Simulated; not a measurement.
**Ba: LDA, GGA and meta-GGA on one cell**

How much do pressure and electronic structure of Ba hang on the functional? The cell is held and solved under LDA, PBEsol, r²SCAN. Some runs scale the volume too.

Method: DFT, scalar-relativistic, functionals as named in each step.

## 1. The starting structure

The structure is cubic, space group Im-3m (No. 229). Conventional cell: a = 5.000 Å, b = 5.000 Å, c = 5.000 Å, α = 90.00°, β = 90.00°, γ = 90.00°. Ba (site symmetry m-3m) is surrounded by 8 Ba at 4.33 Å.

Structure file:

```
Ba
1.0
    -2.50000    2.50000    2.50000
     2.50000   -2.50000    2.50000
     2.50000    2.50000   -2.50000
Ba
1
Cartesian
  0.0000 0.0000 0.0000
```

## 2. LDA, LAPW

Input file input.yaml:

```yaml
crystal:
  lattice:
    - [-2.5, 2.5, 2.5]
    - [2.5, -2.5, 2.5]
    - [2.5, 2.5, -2.5]
  atoms:
    - { symbol: Ba, position: [0.0, 0.0, 0.0] }
kpoints:
  mp_grid: { grid: [10, 10, 10] }
  band_path:
    path:
      - [0.0, 0.0, 0.0]
      - [0.5, -0.5, 0.5]
      - [0.0, 0.0, 0.5]
      - [0.0, 0.0, 0.0]
      - [0.25, 0.25, 0.25]
      - [0.5, -0.5, 0.5]
      - [0.25, 0.25, 0.25]
      - [0.0, 0.0, 0.5]
    npoints: 5
scf:
  occupations: { method: fermi_dirac, width: 0.05 }
hamiltonian:
  xc: lda
  pseudopotentials: { kind: all_electron, lapw: { basis_error: 0.0005 } }
output:
  forces: true
  stress: true
  eigenvalues: true
```

The run is started by

```sh
dft run input.yaml --threads 1 --pin off --max-ram 2048MiB --backend cpu --events-out ev --progress --plain --runs-dir out
```

The program printed (excerpt; [...] marks lines left out):

```text
LAPW: plane waves up to 4.624 Å⁻¹, error target 5.0e-4 eV per atom; small_component_spin mean_spin; Ba in spheres of 2.165 Å, 20 of its electrons in bands, Dirac shells []
[...]
Pseudopotentials: kind: all_electron
Pseudopotential: Ba, LAPW, valence charge 20, Koelling and Harmon's equation, gaussian nucleus
Functional definition: SPW92
[...]
Crystal: 1 atoms, lattice volume = 62.500 Å³
Basis set: ecut = 81.46548460960207 eV, 87 PW (Γ), exchange–correlation at level 2
Bands: 14, of which v1, the nominal top of the filled ones, is band 10 counted from 1 (9 counted from 0)
Symmetry: 48 space group operations
Space group: Im-3m (ITA 229), of the structure as read, at distance tolerance 4.0e-5 Å
k-points: 47 of 1000
[...]
SCF iter   1: F=—  HF=-221202.471060 eV  |F-HF|=—  |Δ(HF+E_count)|=         —  Δρ=1.89e-3  dr2=3.00e-3  ethr=1.49e-5  ⟨swp⟩=6.7  Hψ=5287  notcnv=0
[...]
SCF iter   7: F=-221202.472098 eV  HF=-221202.472098 eV  |F-HF|=3.09e-8  |Δ(HF+E_count)|=   2.94e-7  Δρ=5.42e-6  dr2=3.34e-8  ethr=7.18e-9  ⟨swp⟩=2.0  Hψ=2179  notcnv=0
[...]
NSCF: frozen V_eff on 36 k-points
SCF converged after 7 iterations
Free energy (F): -221202.472098 eV
[...]
E sigma→0 (E₀):  -221202.466504 eV
Entropy (-TS):   -0.011187 eV (-11.187 meV/atom)
Fermi energy:    7.500223 eV
[...]
--- Forces (eV/Å), atoms counted from 1 ---
  atom   1  Ba    -0.00000000     0.00000000    -0.00000000
[...]
--- Stress (GPa, compression-positive) ---
       -1.234968      -0.000000      -0.000000
       -0.000000      -1.234968      -0.000000
       -0.000000      -0.000000      -1.234968
  P = ⅓ Tr σ = -1.2350 GPa (-12.350 kbar)
--- Band table (eV; the first three rows and the last of 47) ---
  k-point 0: bands = ["-77.0979", "-77.0979", "-77.0979", "-77.0932", "-77.0932", "-21.3808", "-6.2597", "-6.2597", "-6.2597", "4.7505", "9.2919", "9.2919", "9.2919", "10.7575"]
[...]
```

It took 3.6 s on 1 thread of Intel Xeon Platinum 8375C at 2.90GHz (Ice Lake), shared host; peak memory 0.26 GiB.

Read from it: pressure -1.23 GPa; no gap.

## 3. LDA, PAW

input.yaml: that of step 2 with these lines changed.

```diff
@@ -24,3 +24,3 @@
   xc: lda
-  pseudopotentials: { kind: all_electron, lapw: { basis_error: 0.0005 } }
+  pseudopotentials: { kind: paw }
 output:
@@ -29 +29,2 @@
   eigenvalues: true
+  efg: { contact_densities: true }
```

The run is started by

```sh
dft run input.yaml --threads 1 --pin off --max-ram 2048MiB --backend cpu --events-out ev --progress --plain --runs-dir out
```

The program printed (excerpt; [...] marks lines left out):

```text
Ba: output.efg is read without spin–orbit coupling, which moves field gradients at and beside such atoms by some per cent and up to a factor of two; PAW files take it under magnetization.noncollinear and magnetization.spin_orbit
[...]
Pseudopotentials: kind: paw
Pseudopotential: Ba, paw, valence charge 10, recommended cutoff 420 eV (normal)
[... 1 set-up line as earlier in the session ...]
[...]
Crystal: 1 atoms, lattice volume = 62.500 Å³
Basis set: ecut = 420 eV, 1205 PW (Γ)
Bands: 9, of which v1, the nominal top of the filled ones, is band 5 counted from 1 (4 counted from 0)
[... 2 set-up lines as earlier in the session ...]
k-points: 47 of 1000
[...]
SCF iter   1: F=—  HF=-5779.549380 eV  |F-HF|=—  |Δ(HF+E_count)|=         —  Δρ=3.15e-3  dr2=3.19e-3  ethr=1.77e-3  ⟨swp⟩=8.0  Hψ=4277  notcnv=0
[...]
NSCF: frozen V_eff on 36 k-points
SCF converged after 6 iterations
Free energy (F): -5779.548877 eV
[...]
E sigma→0 (E₀):  -5779.543284 eV
Entropy (-TS):   -0.011186 eV (-11.186 meV/atom)
Fermi energy:    5.642837 eV
[...]
--- Forces (eV/Å), atoms counted from 1 ---
  atom   1  Ba     0.00000000    -0.00000000     0.00000000
[...]
--- Stress (GPa, compression-positive) ---
       -1.235180      -0.000000       0.000000
       -0.000000      -1.235180      -0.000000
       -0.000000      -0.000000      -1.235180
  P = ⅓ Tr σ = -1.2352 GPa (-12.352 kbar)
--- PAW observables at the nuclei: V_zz in 10²¹ V/m², potentials from the cell's mean, atoms counted from 1 ---
  atom   1  Ba V_zz =    -0.000000   η = 0.0000   by run symmetry: forbidden
            electrostatic potential = -9619.061607 V   contact ρ = 2057549.226938 e/Å³
--- Band table (eV; the first three rows and the last of 47) ---
  k-point 0: bands = ["-23.2410", "-8.1182", "-8.1182", "-8.1182", "2.8930", "7.4345", "7.4345", "7.4345", "8.9001"]
[...]
```

It took 3 s on 1 thread of Intel Xeon Platinum 8375C at 2.90GHz (Ice Lake), shared host; peak memory 0.41 GiB.

This run gives: pressure -1.24 GPa; no gap.

## 4. LDA, LAPW, volume × 0.96

Input file input.yaml:

```yaml
crystal:
  lattice:
    - [-2.4662120743, 2.4662120743, 2.4662120743]
    - [2.4662120743, -2.4662120743, 2.4662120743]
    - [2.4662120743, 2.4662120743, -2.4662120743]
  atoms:
    - { symbol: Ba, position: [0.0, 0.0, 0.0] }
kpoints:
  mp_grid: { grid: [10, 10, 10] }
scf:
  occupations: { method: fermi_dirac, width: 0.05 }
hamiltonian:
  xc: lda
  pseudopotentials: { kind: all_electron, lapw: { basis_error: 0.0005 } }
output:
  forces: true
  stress: true
  eigenvalues: true
```

The run is started by

```sh
dft run input.yaml --threads 1 --pin off --max-ram 2048MiB --backend cpu --events-out ev --progress --plain --runs-dir out
```

The program printed (excerpt; [...] marks lines left out):

```text
LAPW: plane waves up to 4.701 Å⁻¹, error target 5.0e-4 eV per atom; small_component_spin mean_spin; Ba in spheres of 2.136 Å, 20 of its electrons in bands, Dirac shells []
[...]
[... 3 set-up lines as earlier in the session ...]
[...]
Crystal: 1 atoms, lattice volume = 60.000 Å³
Basis set: ecut = 84.19956300691604 eV, 87 PW (Γ), exchange–correlation at level 2
Bands: 14, of which v1, the nominal top of the filled ones, is band 10 counted from 1 (9 counted from 0)
[... 1 set-up line as earlier in the session ...]
Space group: Im-3m (ITA 229), of the structure as read, at distance tolerance 3.9e-5 Å
k-points: 47 of 1000
[...]
SCF iter   1: F=—  HF=-221202.488440 eV  |F-HF|=—  |Δ(HF+E_count)|=         —  Δρ=2.01e-3  dr2=3.09e-3  ethr=1.53e-5  ⟨swp⟩=6.7  Hψ=5294  notcnv=0
[...]
SCF iter   7: F=-221202.489192 eV  HF=-221202.489192 eV  |F-HF|=3.46e-9  |Δ(HF+E_count)|=   1.66e-7  Δρ=4.13e-6  dr2=1.37e-8  ethr=4.80e-9  ⟨swp⟩=2.0  Hψ=2174  notcnv=0
[...]
SCF converged after 7 iterations
Free energy (F): -221202.489192 eV
[...]
E sigma→0 (E₀):  -221202.483546 eV
Entropy (-TS):   -0.011292 eV (-11.292 meV/atom)
Fermi energy:    7.883922 eV
[...]
--- Forces (eV/Å), atoms counted from 1 ---
  atom   1  Ba    -0.00000000     0.00000000     0.00000000
[...]
--- Stress (GPa, compression-positive) ---
       -0.946931       0.000000      -0.000000
        0.000000      -0.946931      -0.000000
       -0.000000      -0.000000      -0.946931
  P = ⅓ Tr σ = -0.9469 GPa (-9.469 kbar)
--- Band table (eV; the first three rows and the last of 47) ---
  k-point 0: bands = ["-76.6257", "-76.6257", "-76.6257", "-76.6206", "-76.6206", "-20.9248", "-5.7778", "-5.7778", "-5.7778", "5.1197", "9.7268", "9.7268", "9.7268", "11.2513"]
[...]
```

It took 2.9 s on 1 thread of Intel Xeon Platinum 8375C at 2.90GHz (Ice Lake), shared host; peak memory 0.26 GiB.

Read from it: pressure -0.95 GPa; no gap.

## 5. LDA, PAW, volume × 0.96

input.yaml: that of step 4 with these lines changed.

```diff
@@ -13,3 +13,3 @@
   xc: lda
-  pseudopotentials: { kind: all_electron, lapw: { basis_error: 0.0005 } }
+  pseudopotentials: { kind: paw }
 output:
@@ -18 +18,6 @@
   eigenvalues: true
+  efg: { contact_densities: true }
+  write_density: true
+  write_potential: true
+  elf: true
+  volumetric_format: npy
```

The run is started by

```sh
dft run input.yaml --threads 1 --pin off --max-ram 2048MiB --backend cpu --events-out ev --progress --plain --runs-dir out
```

The program printed (excerpt; [...] marks lines left out):

```text
Ba: output.efg is read without spin–orbit coupling, which moves field gradients at and beside such atoms by some per cent and up to a factor of two; PAW files take it under magnetization.noncollinear and magnetization.spin_orbit
[...]
[... 3 set-up lines as earlier in the session ...]
[...]
Crystal: 1 atoms, lattice volume = 60.000 Å³
Basis set: ecut = 420 eV, 1157 PW (Γ)
Bands: 9, of which v1, the nominal top of the filled ones, is band 5 counted from 1 (4 counted from 0)
[... 2 set-up lines as earlier in the session ...]
k-points: 47 of 1000
[...]
SCF iter   1: F=—  HF=-5779.566487 eV  |F-HF|=—  |Δ(HF+E_count)|=         —  Δρ=3.24e-3  dr2=3.26e-3  ethr=1.77e-3  ⟨swp⟩=8.0  Hψ=4266  notcnv=0
[...]
SCF converged after 6 iterations
Free energy (F): -5779.565972 eV
[...]
E sigma→0 (E₀):  -5779.560327 eV
Entropy (-TS):   -0.011291 eV (-11.291 meV/atom)
Fermi energy:    5.949276 eV
[...]
--- Forces (eV/Å), atoms counted from 1 ---
  atom   1  Ba     0.00000000    -0.00000000    -0.00000000
[...]
--- Stress (GPa, compression-positive) ---
       -0.947148       0.000000       0.000000
       -0.000000      -0.947148      -0.000000
       -0.000000      -0.000000      -0.947148
  P = ⅓ Tr σ = -0.9471 GPa (-9.471 kbar)
--- PAW observables at the nuclei: V_zz in 10²¹ V/m², potentials from the cell's mean, atoms counted from 1 ---
  atom   1  Ba V_zz =    -0.000000   η = 0.0000   by run symmetry: forbidden
            electrostatic potential = -9619.537740 V   contact ρ = 2057550.536764 e/Å³
--- Band table (eV; the first three rows and the last of 47) ---
  k-point 0: bands = ["-22.8619", "-7.7132", "-7.7132", "-7.7132", "3.1850", "7.7922", "7.7922", "7.7922", "9.3167"]
[...]
```

It took 2.9 s on 1 thread of Intel Xeon Platinum 8375C at 2.90GHz (Ice Lake), shared host; peak memory 0.42 GiB.

This run gives: pressure -0.95 GPa; no gap.

## 6. PBEsol, LAPW

Input file input.yaml:

```yaml
crystal:
  lattice:
    - [-2.5, 2.5, 2.5]
    - [2.5, -2.5, 2.5]
    - [2.5, 2.5, -2.5]
  atoms:
    - { symbol: Ba, position: [0.0, 0.0, 0.0] }
kpoints:
  mp_grid: { grid: [10, 10, 10] }
  band_path:
    path:
      - [0.0, 0.0, 0.0]
      - [0.5, -0.5, 0.5]
      - [0.0, 0.0, 0.5]
      - [0.0, 0.0, 0.0]
      - [0.25, 0.25, 0.25]
      - [0.5, -0.5, 0.5]
      - [0.25, 0.25, 0.25]
      - [0.0, 0.0, 0.5]
    npoints: 5
scf:
  occupations: { method: fermi_dirac, width: 0.05 }
hamiltonian:
  xc: pbesol
  pseudopotentials: { kind: all_electron, lapw: { basis_error: 0.0005 } }
output:
  forces: true
  stress: true
  eigenvalues: true
```

The run is started by

```sh
dft run input.yaml --threads 1 --pin off --max-ram 2048MiB --backend cpu --events-out ev --progress --plain --runs-dir out
```

The program printed (excerpt; [...] marks lines left out):

```text
LAPW: plane waves up to 4.621 Å⁻¹, error target 5.0e-4 eV per atom; small_component_spin mean_spin; Ba in spheres of 2.165 Å, 20 of its electrons in bands, Dirac shells []
[...]
[... 2 set-up lines as earlier in the session ...]
Functional definition: PBEsol
[...]
Crystal: 1 atoms, lattice volume = 62.500 Å³
Basis set: ecut = 81.3697767532419 eV, 87 PW (Γ), exchange–correlation at level 2
Bands: 14, of which v1, the nominal top of the filled ones, is band 10 counted from 1 (9 counted from 0)
[... 2 set-up lines as earlier in the session ...]
k-points: 47 of 1000
[...]
SCF iter   1: F=—  HF=-221285.372110 eV  |F-HF|=—  |Δ(HF+E_count)|=         —  Δρ=1.99e-3  dr2=3.45e-3  ethr=1.72e-5  ⟨swp⟩=6.6  Hψ=5265  notcnv=0
[...]
SCF iter   7: F=-221285.375483 eV  HF=-221285.375483 eV  |F-HF|=1.43e-8  |Δ(HF+E_count)|=   2.61e-7  Δρ=4.25e-6  dr2=1.66e-8  ethr=6.63e-9  ⟨swp⟩=2.0  Hψ=2178  notcnv=0
[...]
NSCF: frozen V_eff on 36 k-points
SCF converged after 7 iterations
Free energy (F): -221285.375483 eV
[...]
E sigma→0 (E₀):  -221285.369842 eV
Entropy (-TS):   -0.011283 eV (-11.283 meV/atom)
Fermi energy:    7.622271 eV
[...]
--- Forces (eV/Å), atoms counted from 1 ---
  atom   1  Ba    -0.00000000    -0.00000000    -0.00000000
[...]
--- Stress (GPa, compression-positive) ---
       -0.600512      -0.000000      -0.000000
       -0.000000      -0.600512       0.000000
       -0.000000       0.000000      -0.600512
  P = ⅓ Tr σ = -0.6005 GPa (-6.005 kbar)
--- Band table (eV; the first three rows and the last of 47) ---
  k-point 0: bands = ["-76.9777", "-76.9777", "-76.9777", "-76.9726", "-76.9726", "-21.1986", "-6.1204", "-6.1204", "-6.1204", "4.8725", "9.4678", "9.4678", "9.4678", "10.9130"]
[...]
```

Wall time 3.7 s (1 thread of Intel Xeon Platinum 8375C at 2.90GHz (Ice Lake), shared host); peak memory 0.26 GiB.

Read from it: pressure -0.60 GPa; no gap.

## 7. PBEsol, PAW

input.yaml: that of step 6 with these lines changed.

```diff
@@ -24,3 +24,3 @@
   xc: pbesol
-  pseudopotentials: { kind: all_electron, lapw: { basis_error: 0.0005 } }
+  pseudopotentials: { kind: paw }
 output:
@@ -29 +29,6 @@
   eigenvalues: true
+  efg: { contact_densities: true }
+  write_density: true
+  write_potential: true
+  elf: true
+  volumetric_format: npy
```

The run is started by

```sh
dft run input.yaml --threads 1 --pin off --max-ram 2048MiB --backend cpu --events-out ev --progress --plain --runs-dir out
```

The program printed (excerpt; [...] marks lines left out):

```text
Ba: output.efg is read without spin–orbit coupling, which moves field gradients at and beside such atoms by some per cent and up to a factor of two; PAW files take it under magnetization.noncollinear and magnetization.spin_orbit
[...]
[... 3 set-up lines as earlier in the session ...]
[...]
Crystal: 1 atoms, lattice volume = 62.500 Å³
Basis set: ecut = 420 eV, 1205 PW (Γ), exchange–correlation on 60×60×60 points (8 copies of the dense FFT grid, shifted against one another)
Bands: 9, of which v1, the nominal top of the filled ones, is band 5 counted from 1 (4 counted from 0)
[... 2 set-up lines as earlier in the session ...]
k-points: 47 of 1000
[...]
NSCF: frozen V_eff on 36 k-points
SCF converged after 6 iterations
Free energy (F): -5862.605503 eV
[...]
E sigma→0 (E₀):  -5862.599861 eV
Entropy (-TS):   -0.011283 eV (-11.283 meV/atom)
Fermi energy:    5.766313 eV
[...]
--- Forces (eV/Å), atoms counted from 1 ---
  atom   1  Ba     0.00000000    -0.00000000    -0.00000000
[...]
--- Stress (GPa, compression-positive) ---
       -0.601075      -0.000000      -0.000000
        0.000000      -0.601075       0.000000
       -0.000000       0.000000      -0.601075
  P = ⅓ Tr σ = -0.6011 GPa (-6.011 kbar)
--- PAW observables at the nuclei: V_zz in 10²¹ V/m², potentials from the cell's mean, atoms counted from 1 ---
  atom   1  Ba V_zz =    -0.000000   η = 0.0000   by run symmetry: forbidden
            electrostatic potential = -9618.776676 V   contact ρ = 2062689.009903 e/Å³
--- Band table (eV; the first three rows and the last of 47) ---
  k-point 0: bands = ["-23.0556", "-7.9766", "-7.9766", "-7.9766", "3.0164", "7.6118", "7.6118", "7.6118", "9.0570"]
[...]
```

It took 3.4 s on 1 thread of Intel Xeon Platinum 8375C at 2.90GHz (Ice Lake), shared host; peak memory 0.42 GiB.

Result: pressure -0.60 GPa; no gap.

## 8. r²SCAN, LAPW

input.yaml: that of step 7 with these lines changed.

```diff
@@ -23,4 +23,4 @@
 hamiltonian:
-  xc: pbesol
-  pseudopotentials: { kind: paw }
+  xc: r2scan
+  pseudopotentials: { kind: all_electron, lapw: { basis_error: 0.0005 } }
 output:
@@ -29,6 +29 @@
   eigenvalues: true
-  efg: { contact_densities: true }
-  write_density: true
-  write_potential: true
-  elf: true
-  volumetric_format: npy
```

The run is started by

```sh
dft run input.yaml --threads 1 --pin off --max-ram 2048MiB --backend cpu --events-out ev --progress --plain --runs-dir out
```

The program printed (excerpt; [...] marks lines left out):

```text
LAPW: plane waves up to 4.624 Å⁻¹, error target 5.0e-4 eV per atom; small_component_spin mean_spin; Ba in spheres of 2.165 Å, 20 of its electrons in bands, Dirac shells []
[...]
[... 2 set-up lines as earlier in the session ...]
Functional definition: r2SCAN
[...]
Crystal: 1 atoms, lattice volume = 62.500 Å³
Basis set: ecut = 81.4782162114722 eV, 87 PW (Γ), exchange–correlation at level 3
Bands: 14, of which v1, the nominal top of the filled ones, is band 10 counted from 1 (9 counted from 0)
[... 2 set-up lines as earlier in the session ...]
k-points: 47 of 1000
[...]
SCF iter   1: F=—  HF=-221400.472357 eV  |F-HF|=—  |Δ(HF+E_count)|=         —  Δρ=2.59e-3  dr2=6.62e-3  dr2_τ=2.54e-3  ethr=3.29e-5  ⟨swp⟩=6.3  Hψ=5198  notcnv=0
[...]
SCF iter   8: F=-221400.551975 eV  HF=-221400.551975 eV  |F-HF|=5.48e-8  |Δ(HF+E_count)|=   3.00e-7  Δρ=4.08e-6  dr2=9.42e-9  dr2_τ=1.41e-9  ethr=1.36e-9  ⟨swp⟩=3.0  Hψ=2247  notcnv=0  defer=1
[...]
NSCF: frozen V_eff on 36 k-points
SCF converged after 8 iterations
Free energy (F): -221400.551975 eV
[...]
E sigma→0 (E₀):  -221400.546551 eV
Entropy (-TS):   -0.010848 eV (-10.848 meV/atom)
Fermi energy:    7.820966 eV
[...]
--- Forces (eV/Å), atoms counted from 1 ---
  atom   1  Ba    -0.00000000     0.00000000     0.00000000
[...]
--- Stress (GPa, compression-positive) ---
        0.358901      -0.000000       0.000000
       -0.000000       0.358901       0.000000
        0.000000       0.000000       0.358901
  P = ⅓ Tr σ = 0.3589 GPa (3.589 kbar)
--- Band table (eV; the first three rows and the last of 47) ---
  k-point 0: bands = ["-78.6015", "-78.6015", "-78.6015", "-78.5950", "-78.5950", "-22.0468", "-6.5933", "-6.5933", "-6.5933", "4.9635", "9.9734", "9.9734", "9.9734", "11.3274"]
[...]
```

It took 5.3 s on 1 thread of Intel Xeon Platinum 8375C at 2.90GHz (Ice Lake), shared host; peak memory 0.31 GiB.

Result: pressure 0.36 GPa; no gap.

## 9. r²SCAN, PAW

input.yaml: that of step 8 with these lines changed.

```diff
@@ -24,3 +24,3 @@
   xc: r2scan
-  pseudopotentials: { kind: all_electron, lapw: { basis_error: 0.0005 } }
+  pseudopotentials: { kind: paw }
 output:
@@ -29 +29,6 @@
   eigenvalues: true
+  efg: { contact_densities: true }
+  write_density: true
+  write_potential: true
+  elf: true
+  volumetric_format: npy
```

The run is started by

```sh
dft run input.yaml --threads 1 --pin off --max-ram 2048MiB --backend cpu --events-out ev --progress --plain --runs-dir out
```

The program printed (excerpt; [...] marks lines left out):

```text
Ba: output.efg is read without spin–orbit coupling, which moves field gradients at and beside such atoms by some per cent and up to a factor of two; PAW files take it under magnetization.noncollinear and magnetization.spin_orbit
[...]
[... 1 set-up line as earlier in the session ...]
Pseudopotential: Ba, paw, valence charge 10, recommended cutoff 500 eV (meta_gga)
[... 1 set-up line as earlier in the session ...]
[...]
Crystal: 1 atoms, lattice volume = 62.500 Å³
Basis set: ecut = 500 eV, 1553 PW (Γ), exchange–correlation on 128×128×128 points (64 copies of the dense FFT grid, shifted against one another)
Bands: 9, of which v1, the nominal top of the filled ones, is band 5 counted from 1 (4 counted from 0)
[... 2 set-up lines as earlier in the session ...]
k-points: 47 of 1000
[...]
NSCF: frozen V_eff on 36 k-points
SCF converged after 6 iterations
Free energy (F): -5964.460648 eV
[...]
E sigma→0 (E₀):  -5964.455224 eV
Entropy (-TS):   -0.010847 eV (-10.847 meV/atom)
Fermi energy:    5.965165 eV
[...]
--- Forces (eV/Å), atoms counted from 1 ---
  atom   1  Ba    -0.00000000    -0.00000000    -0.00000000
[...]
--- Stress (GPa, compression-positive) ---
        0.357960      -0.000000      -0.000000
        0.000000       0.357960       0.000000
        0.000000       0.000000       0.357960
  P = ⅓ Tr σ = 0.3580 GPa (3.580 kbar)
--- PAW observables at the nuclei: V_zz in 10²¹ V/m², potentials from the cell's mean, atoms counted from 1 ---
  atom   1  Ba V_zz =    +0.000000   η = 0.0000   by run symmetry: forbidden
            electrostatic potential = -9617.974976 V   contact ρ = 2064314.461432 e/Å³
--- Band table (eV; the first three rows and the last of 47) ---
  k-point 0: bands = ["-23.9059", "-8.4525", "-8.4525", "-8.4525", "3.1078", "8.1182", "8.1182", "8.1182", "9.4714"]
[...]
```

Run time: 6.5 s. Hardware: 1 thread of Intel Xeon Platinum 8375C at 2.90GHz (Ice Lake), shared host; peak memory 0.55 GiB.

This run gives: pressure 0.36 GPa; no gap.

## 10. Functionals side by side

| run | pressure (GPa) | SCF cycles, all passes |
| --- | --- | --- |
| LDA, LAPW | -1.23 | 7 |
| LDA, PAW | -1.24 | 6 |
| LDA, LAPW, volume × 0.96 | -0.95 | 7 |
| LDA, PAW, volume × 0.96 | -0.95 | 6 |
| PBEsol, LAPW | -0.60 | 7 |
| PBEsol, PAW | -0.60 | 6 |
| r²SCAN, LAPW | 0.36 | 8 |
| r²SCAN, PAW | 0.36 | 6 |

## 11. Outcome

| quantity | value |
| --- | --- |
| pressure, LDA (LAPW) | -1.23 GPa |
| pressure, PBEsol (LAPW) | -0.60 GPa |
| pressure, r²SCAN (LAPW) | 0.36 GPa |
| pressure, LDA, LAPW, volume × 0.96 | -0.95 GPa |

In words: LAPW pressures run LDA (-1.2 GPa) < PBEsol (-0.6 GPa) < r²SCAN (0.4 GPa); a lower pressure means a smaller equilibrium volume. Over the pairs set side by side here (LDA, LDA, PBEsol, r²SCAN), PAW stays within 0.01 GPa of LAPW. Spin-orbit coupling is left out, though the cell holds Ba; in elements this heavy it can shift bands and gaps by tenths of an eV.
